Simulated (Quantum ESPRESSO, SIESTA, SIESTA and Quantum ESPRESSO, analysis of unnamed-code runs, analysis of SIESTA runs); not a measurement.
# V_B in BP (F-43m): how far do the levels depend on the basis and the program? (SIESTA and Quantum ESPRESSO)

We place the charge-transition levels of V_B in BP (F-43m) with atom-centred orbitals, then repeat the energies at other levels of method to see what holds. Model: a cell of 54 host atoms with 1 B taken out.

Program: SIESTA and Quantum ESPRESSO. Level of theory: SIESTA numerical-orbital DFT, PBEsol, DZP basis, PseudoDojo 0.4.1 potentials converted to PSML; charged supercells in a uniform background, point-charge correction with alignment at far sites. Results are calculated unless marked as measured.

This is a report of a sequence of runs, with most program output left out.

## Step 1: Starting point

The cell holds 53 atoms: 26 B and 27 P. Cell: a = 9.661 Å, b = 9.661 Å, c = 9.661 Å, α = 60.0°, β = 60.0°, γ = 60.0°. It derives from BP (space group F-43m). Nearest the centre at fractional (0.667, 0.333, 0.667): P22 at 1.97 Å, P24 at 1.97 Å, P40 at 1.97 Å, P28 at 1.97 Å, B43 at 3.22 Å, B11 at 3.22 Å, B41 at 3.22 Å, B45 at 3.22 Å.

Structure file:

```xyz
53
Lattice="0.0000 6.8314 6.8314 6.8314 0.0000 6.8314 6.8314 6.8314 0.0000" Properties=species:S:1:pos:R:3 pbc="T T T"
B     0.0000    0.0000    0.0000
P     3.4157    3.4157    3.4157
B     2.2771    2.2771    0.0000
P     5.6928    5.6928    3.4157
B     4.5542    4.5542    0.0000
P     7.9699    7.9699    3.4157
B     2.2771    0.0000    2.2771
P     5.6928    3.4157    5.6928
B     4.5542    2.2771    2.2771
P     7.9699    5.6928    5.6928
B     6.8313    4.5542    2.2771
P    10.2470    7.9699    5.6928
B     4.5542    0.0000    4.5542
P     7.9699    3.4157    7.9699
B     6.8313    2.2771    4.5542
P    10.2470    5.6928    7.9699
B     9.1085    4.5542    4.5542
P    12.5242    7.9699    7.9699
B     0.0000    2.2771    2.2771
P     3.4157    5.6928    5.6928
B     2.2771    4.5542    2.2771
P     5.6928    7.9699    5.6928
B     4.5542    6.8313    2.2771
P     7.9699   10.2470    5.6928
B     2.2771    2.2771    4.5542
P     5.6928    5.6928    7.9699
B     4.5542    4.5542    4.5542
P     7.9699    7.9699    7.9699
B     6.8313    6.8313    4.5542
P    10.2470   10.2470    7.9699
B     4.5542    2.2771    6.8313
P     7.9699    5.6928   10.2470
B     6.8313    4.5542    6.8313
P    10.2470    7.9699   10.2470
B     9.1084    6.8313    6.8313
P    12.5242   10.2470   10.2470
B     0.0000    4.5542    4.5542
P     3.4157    7.9699    7.9699
B     2.2771    6.8313    4.5542
P     5.6928   10.2470    7.9699
B     4.5542    9.1085    4.5542
P     7.9699   12.5242    7.9699
B     2.2771    4.5542    6.8313
P     5.6928    7.9699   10.2470
B     4.5542    6.8313    6.8313
P     7.9699   10.2470   10.2470
P    10.2470   12.5242   10.2470
B     4.5542    4.5542    9.1085
P     7.9699    7.9699   12.5242
B     6.8313    6.8313    9.1084
P    10.2470   10.2470   12.5242
B     9.1084    9.1084    9.1084
P    12.5242   12.5242   12.5242
```

Known beforehand: the electronic dielectric constant, 9.44, and the static one, 9.57, from a response run on this crystal (DFPT, PBEsol, Quantum ESPRESSO) at that run's own cell.

The cell's shortest repeat is 9.7 Å.

The primitive cell was relaxed at this level beforehand, to 23.61 Å³.

The defect-free supercell was relaxed beforehand, from displaced atoms: they ended at most 0.01 Å from the sites they started about, so the symmetric structure holds.

## Step 2: Band edges

Levels are counted from the valence top, which comes from the unit cell, dense mesh; the energy of the host comes from the defect-free supercell at the defects' own k-points, so that the host's part of the sampling error cancels.

The input, host.fdf:

```
SystemName                      BP
SystemLabel                     host
NumberOfSpecies                 2
NumberOfAtoms                   2
%block ChemicalSpeciesLabel
  1    5 B
  2   15 P
%endblock ChemicalSpeciesLabel
LatticeConstant                 1.0 Ang
%block LatticeVectors
    -0.000003000     2.277117000     2.277117000
     2.277117000    -0.000003000     2.277117000
     2.277117000     2.277117000    -0.000003000
%endblock LatticeVectors
AtomicCoordinatesFormat         Fractional
%block AtomicCoordinatesAndAtomicSpecies
    -0.000003733    -0.000003733    -0.000003733  1
     0.750003678     0.750003678     0.750003678  2
%endblock AtomicCoordinatesAndAtomicSpecies
%block kgrid.MonkhorstPack
   12   0   0  0.00
    0  12   0  0.00
    0   0  12  0.00
%endblock kgrid.MonkhorstPack
XC.Functional                   GGA
XC.Authors                      PBEsol
PAO.BasisSize                   DZP
PAO.EnergyShift                 0.005 Ry
Mesh.Cutoff                     300 Ry
OccupationFunction              FD
ElectronicTemperature           0.01 eV
MaxSCFIterations                150
SCF.MustConverge                true
SCF.Mixer.Method                Pulay
SCF.Mixer.Weight                0.2
SCF.Mixer.History               10
SCF.DM.Tolerance                1.0e-4
SCF.H.Tolerance                 1.0e-3 eV
WriteForces                     true
Charge.Mulliken                 end
```

On the command line:

```sh
$ OMP_NUM_THREADS=1 siesta host.fdf > host.out
```

Elapsed: 16 s, on 1 MPI rank of Intel Xeon 6975P-C (Granite Rapids), shared host; peak memory 0.2 GiB.

The gap at this level is 1.15 eV.

Test of the sampling: at one point at (¼, ¼, ¼) the host's energy lies 152 meV an atom above its value on the primitive cell's dense mesh, too far, so all defect runs take a 2×2×2 mesh.

## Step 3: Relaxing each charge state

Each state starts from the atoms near the defect displaced at random, so that no symmetry of the ideal site is imposed. An odd electron count needs spin polarisation, and the total moment is held fixed to keep the state apart from its neighbours in spin. Basis functions without a nucleus stand at the vacant site, for electrons that may collect there. Charge −2 is shown in full.

The input, defect.fdf:

```
SystemName                      B26P27
SystemLabel                     defect
NumberOfSpecies                 3
NumberOfAtoms                   54
%block ChemicalSpeciesLabel
  1    5 B
  2   15 P
  3   -5 B_ghost
%endblock ChemicalSpeciesLabel
LatticeConstant                 1.0 Ang
%block LatticeVectors
    -0.000009000     6.831351000     6.831351000
     6.831351000    -0.000009000     6.831351000
     6.831351000     6.831351000    -0.000009000
%endblock LatticeVectors
AtomicCoordinatesFormat         Fractional
%block AtomicCoordinatesAndAtomicSpecies
    -0.000001244    -0.000001244    -0.000001244  1
     0.250001226     0.250001226     0.250001226  2
    -0.000001244    -0.000001244     0.333332089  1
     0.250001226     0.250001226     0.583334559  2
    -0.003018304    -0.003211158     0.667060740  1
     0.255604891     0.248082415     0.912406941  2
    -0.000001244     0.333332089    -0.000001244  1
     0.250001226     0.583334559     0.250001226  2
     0.002745961     0.334079342     0.336021050  1
     0.251419156     0.577545841     0.587581362  2
    -0.002237507     0.333009011     0.663191656  1
     0.251553147     0.577068650     0.919653212  2
    -0.000001244     0.666665422    -0.000001244  1
     0.250001226     0.916667893     0.250001226  2
    -0.000001244     0.666665422     0.333332089  1
     0.250001226     0.916667893     0.583334559  2
    -0.000001244     0.666665422     0.666665422  1
     0.250001226     0.916667893     0.916667893  2
     0.333332089    -0.000001244    -0.000001244  1
     0.583334559     0.250001226     0.250001226  2
     0.333332089    -0.000001244     0.333332089  1
     0.580759106     0.252244456     0.578926265  2
     0.333332089    -0.000001244     0.666665422  1
     0.583842444     0.251705319     0.920458963  2
     0.335632027     0.329856343     0.004800255  1
     0.583785294     0.578061154     0.255051638  2
     0.333332089     0.333332089     0.333332089  1
     0.587666374     0.585804808     0.581602338  2
     0.332186969     0.328424491     0.671911802  1
     0.584458929     0.588214829     0.911378499  2
     0.333332089     0.666665422    -0.000001244  1
     0.583334559     0.916667893     0.250001226  2
     0.333332089     0.666665422     0.333332089  1
     0.583334559     0.916667893     0.583334559  2
     0.332929644     0.671714891     0.661416676  1
     0.588818602     0.917624587     0.912488621  2
     0.668650466    -0.005670308    -0.000472879  1
     0.915874706     0.247270266     0.247331956  2
     0.666665422    -0.000001244     0.333332089  1
     0.918768297     0.251644941     0.577021339  2
     0.660352693     0.002437914     0.668236014  1
     0.911854038     0.251632681     0.914892198  2
     0.668048268     0.334039745     0.003901866  1
     0.911773225     0.584111736     0.255264020  2
     0.661563803     0.336024456     0.337485690  1
     0.920424808     0.580999185     0.578562275  2
     0.916667893     0.583334559     0.916667893  2
     0.666665422     0.666665422    -0.000001244  1
     0.916667893     0.916667893     0.250001226  2
     0.667891302     0.670319178     0.334553730  1
     0.911819499     0.919250499     0.581240464  2
     0.668380300     0.660621771     0.667291156  1
     0.917099123     0.919068338     0.919921820  2
     0.666665422     0.333332089     0.666665422  3
%endblock AtomicCoordinatesAndAtomicSpecies
%block kgrid.MonkhorstPack
    2   0   0  0.50
    0   2   0  0.50
    0   0   2  0.50
%endblock kgrid.MonkhorstPack
XC.Functional                   GGA
XC.Authors                      PBEsol
PAO.BasisSize                   DZP
PAO.EnergyShift                 0.005 Ry
Mesh.Cutoff                     300 Ry
NetCharge                       -2.0
Spin                            polarized
%block DM.InitSpin
    22   0.200
    24   0.200
    28   0.200
    40   0.200
    41   0.200
%endblock DM.InitSpin
Spin.Fix                        true
Spin.Total                      1.0
OccupationFunction              FD
ElectronicTemperature           0.01 eV
MaxSCFIterations                150
SCF.MustConverge                true
SCF.Mixer.Method                Pulay
SCF.Mixer.Weight                0.1
SCF.Mixer.History               10
SCF.DM.Tolerance                3.0e-4
SCF.H.Tolerance                 3.0e-3 eV
WriteForces                     true
Charge.Mulliken                 end
SaveRho                         true
SaveElectrostaticPotential      true
Charge.Hirshfeld                end
Charge.Voronoi                  end
MD.TypeOfRun                    Broyden
MD.Steps                        90
MD.MaxForceTol                  0.04 eV/Ang
MD.MaxDispl                     0.15 Ang
WriteCoorStep                   true
AtomCoorFormatOut               Fractional
%block Geometry.Constraints
  atom [54]
%endblock Geometry.Constraints
```

On the command line:

```sh
$ OMP_NUM_THREADS=1 siesta defect.fdf > defect.out
```

The job ended after 39 min (1 MPI rank; peak memory 1.3 GiB).

The steps and moves of this run count from the displaced start.

Step by step:

| step | energy less that of the first step (eV) | largest force (eV/Å) |
| --- | --- | --- |
| 0 | 0.0000 | 1.6215 |
| 1 | -0.6333 | 1.0081 |
| 2 | -0.8026 | 0.6853 |
| 3 | -0.8816 | 0.4364 |
| 4 | -0.9289 | 0.2335 |
| 5 | -0.9411 | 0.0664 |
| 6 | -0.9434 | 0.0438 |

The atoms that moved most (Å):

| atom | dx | dy | dz | length |
| --- | --- | --- | --- | --- |
| P22 | 0.077 | 0.110 | 0.058 | 0.146 |
| P40 | 0.087 | -0.029 | -0.078 | 0.121 |
| P28 | -0.053 | 0.048 | -0.094 | 0.119 |
| P24 | -0.080 | -0.072 | 0.049 | 0.118 |
| B37 | 0.060 | -0.025 | 0.043 | 0.078 |
| B43 | -0.038 | -0.041 | -0.037 | 0.067 |
| B35 | -0.019 | 0.059 | -0.019 | 0.065 |
| B5 | 0.032 | -0.005 | 0.054 | 0.063 |

Neighbours of the ideal centre at the end:

| atom | distance (Å) |
| --- | --- |
| P22 | 1.868 |
| P40 | 1.876 |
| P28 | 1.879 |
| P24 | 1.886 |
| B35 | 3.192 |
| B5 | 3.195 |
| B50 | 3.195 |
| B11 | 3.196 |
| B25 | 3.197 |
| B37 | 3.197 |
| B45 | 3.199 |
| B9 | 3.200 |
| B52 | 3.205 |
| B29 | 3.209 |
| B41 | 3.209 |
| B43 | 3.212 |

Energies on the run's own zero. States near gap, by row:

| spin | k | band | energy (eV) | filled by count |
| --- | --- | --- | --- | --- |
| up | 0 | 104 | -6.016 | 1 |
| up | 0 | 105 | -6.015 | 1 |
| up | 0 | 106 | -5.159 | 1 |
| up | 0 | 107 | -4.75 | 1 |
| up | 0 | 108 | -4.746 | 1 |
| up | 0 | 109 | -3.898 | 0 |
| up | 0 | 110 | -3.896 | 0 |
| up | 0 | 111 | -3.862 | 0 |
| up | 0 | 112 | -3.594 | 0 |
| up | 1 | 104 | -6.55 | 1 |
| up | 1 | 105 | -6.234 | 1 |
| up | 1 | 106 | -5.868 | 1 |
| up | 1 | 107 | -4.97 | 1 |
| up | 1 | 108 | -4.954 | 1 |
| up | 1 | 109 | -3.983 | 0 |
| up | 1 | 110 | -3.18 | 0 |
| up | 1 | 111 | -3.07 | 0 |
| up | 1 | 112 | -3.064 | 0 |
| down | 0 | 103 | -6.614 | 1 |
| down | 0 | 104 | -5.976 | 1 |
| down | 0 | 105 | -5.975 | 1 |
| down | 0 | 106 | -5.098 | 1 |
| down | 0 | 107 | -4.52 | 1 |
| down | 0 | 108 | -4.512 | 0 |
| down | 0 | 109 | -3.875 | 0 |
| down | 0 | 110 | -3.872 | 0 |
| down | 0 | 111 | -3.848 | 0 |
| down | 1 | 103 | -6.673 | 1 |
| down | 1 | 104 | -6.506 | 1 |
| down | 1 | 105 | -6.198 | 1 |
| down | 1 | 106 | -5.668 | 1 |
| down | 1 | 107 | -4.89 | 1 |
| down | 1 | 108 | -4.714 | 0 |
| down | 1 | 109 | -3.969 | 0 |
| down | 1 | 110 | -3.167 | 0 |
| down | 1 | 111 | -3.058 | 0 |

Spin density in the ac plane at fractional y = 0.333, through the centre, with atoms of B within 0.45 Å of it.

Ten even steps from '0' (-0.001 e/Å³) to '9' (0.073 e/Å³), each cell a mean:
```
000000000021100000000000000
000000000011000000000000000
000000000000012321000000000
000000000000014785200000000
000000000000013686310000000
000000000000001243210000000
000000000000000011000000000
000000000000000000001321000
000110000010000000003673000
000010000000000000003796100
000000000000000000001475100
000000000000000000000133100
000000000000000000000000001
100000000000000000000000011
000000000000000000000000012
000000000000000000000000001
121100000000000000000000000
011110000000000000000000000
000110000000000000000000000
000000110000000010000000000
000000111000000011000000000
000000111000000000000000000
000000012000000000000000000
000000001001000000000000000
```
Columns run along a (9.7 Å), rows up along c (9.7 Å). Atoms in or near the plane, at fractional coordinates: B at (0.00, 0.00), B at (0.00, 0.34), B at (0.00, 0.66), B at (0.34, 0.00), B at (0.33, 0.33), B at (0.34, 0.66), B at (0.67, 0.00), B at (0.66, 0.34).

Electrostatic potential energy in the ac plane at fractional y = 0.333, through the centre, with atoms of B within 0.45 Å of it. With pseudopotentials it is smooth inside the atoms' cores, unlike the true potential.

Values in eV, 13 rows by 16 columns, each cell a mean:
```
-42 -18 -14 -20 -16 -37 -29 -11 -18 -16 -30 -35 -12 -18 -18 -21
 -7  -6 -11 -30 -25  -9  -7  -8 -25 -34 -13  -7  -6 -18 -34 -17
 -6  -3  -4  -9 -14  -8  -3  -2  -6 -13  -9  -3  -2  -5 -12 -13
-24  -5  -3  -6 -24 -33  -9  -3  -2  -2  -2  -2  -2  -3 -10 -34
-54 -17 -11 -13 -21 -54 -32 -10 -14  -8  -2  -2  -6 -14 -13 -34
-13 -10 -15 -33 -21 -12 -12  -9 -27 -32  -9  -2  -5 -25 -35 -14
 -4  -3  -5 -15 -18  -8  -3  -3  -9 -18 -11  -3  -2  -8 -18 -13
-13  -3  -3  -6 -19 -18  -5  -3  -4 -14 -23  -8  -3  -3  -9 -23
-55 -14  -7  -9 -28 -60 -27  -8  -8 -17 -56 -40  -9  -8 -10 -43
-23 -14 -16 -28 -17 -21 -19 -12 -26 -23 -17 -21 -11 -22 -27 -15
 -6  -4  -8 -23 -23  -8  -4  -5 -17 -27 -12  -5  -4 -12 -27 -17
 -7  -3  -3  -7 -13 -10  -4  -2  -5 -12 -12  -5  -3  -4  -9 -14
-42  -9  -5  -7 -28 -50 -19  -4  -5 -19 -52 -28  -6  -5 -10 -44
```
Columns run along a (9.7 Å; values clipped at the 3rd and 97th percentile), rows up along c (9.7 Å). Atoms in or near the plane, at fractional coordinates: B at (0.00, 0.00), B at (0.00, 0.34), B at (0.00, 0.66), B at (0.34, 0.00), B at (0.33, 0.33), B at (0.34, 0.66), B at (0.67, 0.00), B at (0.66, 0.34).

The states that were run, at 2×2×2 shifted by half a step, on 1 MPI rank of Intel Xeon 6975P-C (Granite Rapids), shared host:

| charge | moment (μB) | outcome | structures computed | largest displacement of a host atom from its site (Å) | lowest empty less highest filled level (eV) | time |
| --- | --- | --- | --- | --- | --- | --- |
| −3 | 0 | converged | 7 | 0.14 | 0.48 | 19 min |
| −1 | 0 | converged | 10 | 0.09 | -0.22 | 32 min |
| −2 | 1 | converged | 7 | 0.10 | -0.20 | 39 min |
| −1 | 2 | converged | 7 | 0.05 | -0.01 | 36 min |
| +1 | 0 | converged | 7 | 0.07 | 0.25 | 21 min |
| 0 | 1 | converged | 7 | 0.03 | -0.21 | 45 min |
| 0 | 3 | converged | 7 | 0.02 | -0.64 | 34 min |
| +1 | 4 | converged | 7 | 0.02 | -1.06 | 32 min |
| +1 | 2 | converged | 8 | 0.04 | -0.89 | 53 min |

At charge −1 (moment 0 μB), −2, −1 (moment 2 μB), 0 (moment 1 μB), 0 (moment 3 μB), +1 (moment 4 μB) and +1 (moment 2 μB) filled and empty levels, counted over both spins and all k-points, touch or overlap: the last carrier shares a level or a band, or the held moment keeps an electron of one spin above an empty level of the other.

Against the host's sites the lattice moves most at charge −3 (0.14 Å); the smallest move among the states is 0.02 Å.

## Step 4: Corrections and levels

A charged cell interacts with its images and the background. The point-charge term, screened by the static dielectric constant, takes that out, and the potential far from the defect is aligned with the host's. Chemical potentials: B (alpha-rhombohedral (B12)) and P (black phosphorus), run alike.

By state, in eV; the first energy still holds the atoms taken out or put in:

| charge | moment (μB) | energy over the host, electrons at the valence top | point-charge term | potential shift at far sites | its spread | correction |
| --- | --- | --- | --- | --- | --- | --- |
| −3 | 0 | 85.436 | 2.272 | 0.182 | 0.083 | 1.725 |
| −2 | 1 | 84.564 | 1.010 | 0.118 | 0.063 | 0.773 |
| −1 | 0 | 83.921 | 0.253 | 0.051 | 0.043 | 0.201 |
| −1 | 2 | 83.947 | 0.253 | 0.054 | 0.033 | 0.199 |
| 0 | 1 | 83.465 | 0.000 | - | - | 0.000 |
| 0 | 3 | 84.038 | 0.000 | - | - | 0.000 |
| +1 | 0 | 83.206 | 0.253 | -0.100 | 0.042 | 0.153 |
| +1 | 2 | 83.730 | 0.253 | -0.096 | 0.031 | 0.156 |
| +1 | 4 | 84.626 | 0.253 | -0.103 | 0.032 | 0.149 |

Potentials at atomic sites for charge −3, some of the atoms; distances and the model charge refer to the site on which the defect was built:

| atom | distance from that site (Å) | potential less the host's (eV) | point-charge model (eV) |
| --- | --- | --- | --- |
| P22 | 1.831 | 1.548 | 1.001 |
| B45 | 3.188 | 0.278 | 0.056 |
| B41 | 3.198 | 0.282 | 0.053 |
| B43 | 3.204 | 0.265 | 0.051 |
| P36 | 3.757 | -0.043 | -0.108 |
| P44 | 3.760 | -0.054 | -0.109 |
| B31 | 4.546 | -0.183 | -0.254 |
| P4 | 4.954 | 0.071 | -0.211 |
| B13 | 5.573 | -0.079 | -0.256 |
| B21 | 5.576 | -0.055 | -0.255 |
| P18 | 5.913 | -0.257 | -0.312 |

Over the charge states the far sites scatter by a standard deviation of up to 0.08 eV about the model once its mean shift is taken off, which is the uncertainty of the alignment.

Limit set by the element alone; other compounds of these elements are not counted. Chemical potentials from the elements' reference states: B 0.00 eV, P -0.93 eV. Formation energies (B-rich), with the Fermi level at the valence top and at the conduction bottom (gap 1.15 eV):

| charge | at valence top (eV) | at conduction bottom (eV) | correction included (eV) |
| --- | --- | --- | --- |
| +1 | 3.61 | 4.76 | 0.15 |
| 0 | 3.71 | 3.71 | 0.00 |
| −1 | 4.37 | 3.22 | 0.20 |
| −2 | 5.58 | 3.28 | 0.77 |
| −3 | 7.41 | 3.96 | 1.73 |

Fermi level (eV), lowest formation energy (eV) and a bar from the least value:
```
     0.00       3.61 ########################
     0.10       3.71 ##############################
     0.21       3.71 ##############################
     0.31       3.71 ##############################
     0.42       3.71 ##############################
     0.52       3.71 ##############################
     0.63       3.71 ##############################
     0.73       3.64 #########################
     0.84       3.53 ###################
     0.94       3.43 #############
     1.05       3.32 ######
     1.15       3.22
```

Limit set by the element alone; other compounds of these elements are not counted. Chemical potentials from the elements' reference states: P 0.00 eV, B -0.93 eV. Formation energy by charge state (P-rich; gap 1.15 eV):

| charge | at valence top (eV) | at conduction bottom (eV) | correction included (eV) |
| --- | --- | --- | --- |
| +1 | 2.68 | 3.83 | 0.15 |
| 0 | 2.79 | 2.79 | 0.00 |
| −1 | 3.45 | 2.29 | 0.20 |
| −2 | 4.66 | 2.36 | 0.77 |
| −3 | 6.48 | 3.03 | 1.73 |

```
Fermi level (eV)  lowest formation energy (eV)
            0.00                          2.68
            0.10                          2.79
            0.21                          2.79
            0.31                          2.79
            0.42                          2.79
            0.52                          2.79
            0.63                          2.79
            0.73                          2.71
            0.84                          2.61
            0.94                          2.50
            1.05                          2.40
            1.15                          2.29
```

So at this level: (+1/0) at 0.11 eV (0.26 without the correction), (0/−1) at 0.66 eV (0.46 without the correction), (−1/−2) at 1.21 eV (0.64 without the correction) and (−2/−3) at 1.82 eV (0.87 without the correction), in a gap of 1.15 eV. (−1/−2) and (−2/−3) lie outside the gap, so the charge beyond is not the lowest at any Fermi level in the gap, within the error of the correction.

(Part 1 of 2 ends here.)

[Logs are printed without paths, hosts, clocks, repeated set-up lines and the standing remarks that a program may print on its own settings, such as how far it seeks lower states.]

[Hosts, paths, dates, database ids (printed as entryN), source tags and the programs' standing remarks are cut or masked in the printed files.]

[For some hosts the program warned that the k-mesh of the response run may be too coarse for force constants and the static dielectric constant; such warnings are not shown here.]

[Charge tables in the logs are Mulliken or Hirshfeld populations, whose sizes and signs can differ; where basis functions stand at a vacancy, SIESTA counts their charge against the missing atom's valence.]

[In relaxation paths of CP2K, step 0 can be the structure after the first move, since the trajectory file begins there, and the last row can be the final structure solved once more.]

[This study's Quantum ESPRESSO runs used version 7.5.]
